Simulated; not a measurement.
The system is Ni3Ge.

```xyz
4
Lattice="3.5303 0.0000 0.0000 0.0000 3.5303 0.0000 0.0000 0.0000 3.5303" Properties=species:S:1:pos:R:3 pbc="T T T"
Ge    0.0000    0.0000    0.0000
Ni    1.7652    1.7652    0.0000
Ni    0.0000    1.7652    1.7652
Ni    1.7652    0.0000    1.7652
```

The cell comes from a database or a generator and needn't be the stable form of this composition.

Base run:

| Item | Value |
| --- | --- |
| Program | unnamed code |
| Functional | PBE |
| Potentials or basis | built-in PAW |
| Cutoff | 420 eV (not typed: the program's choice for these potentials) |
| k mesh | 6 × 6 × 6 |
| Occupations | fermi-dirac, width 0.05 eV |
| Spin | collinear spin, ferromagnetic start |
| Starting moments | [0.0, 0.2666666667, 0.2666666667, 0.2666666667] μB |
| Fixed moment | 0.8 μB |

Its results: pressure 9.3 GPa; site moments Ge +0.00; Ni +0.28 μB.

Task: After a change of settings the same cell gave: pressure 41.6 GPa; site moments Ge +0.48; Ni +1.60 μB. Which change was it?
A. fixed moment from 0.8 μB to 2.2 μB; moments at the start from [0.0, 0.27, 0.27, 0.27] to [0.0, 0.73, 0.73, 0.73]
B. fixed moment from 0.8 μB to 1.5 μB; moments at the start from [0.0, 0.27, 0.27, 0.27] to [0.0, 0.5, 0.5, 0.5]
C. fixed moment from 0.8 μB to 3 μB; moments at the start from [0.0, 0.27, 0.27, 0.27] to [0.0, 1.0, 1.0, 1.0]
D. fixed moment from 0.8 μB to 6 μB; moments at the start from [0.0, 0.27, 0.27, 0.27] to [0.0, 2.0, 2.0, 2.0]

Result: D.

Caveats: the total moment is fixed, so each spin has its own Fermi level; the thresholds are loose for stress; the pressure on the cell as given is tens of GPa (some runs).

Cost: 7 timed runs behind this (PBE single point; inputs of 4 atoms) took 2.8 to 4.8 s of wall time each (median 3.4 s), on 2 threads of Arm Neoverse V1. Launch command: `dft run input.yaml --threads 2 --pin off --max-ram 5632MiB --backend cpu --events-out ev --progress --plain --runs-dir out`. The hosts were shared, so the times are rough. The program was a development build.
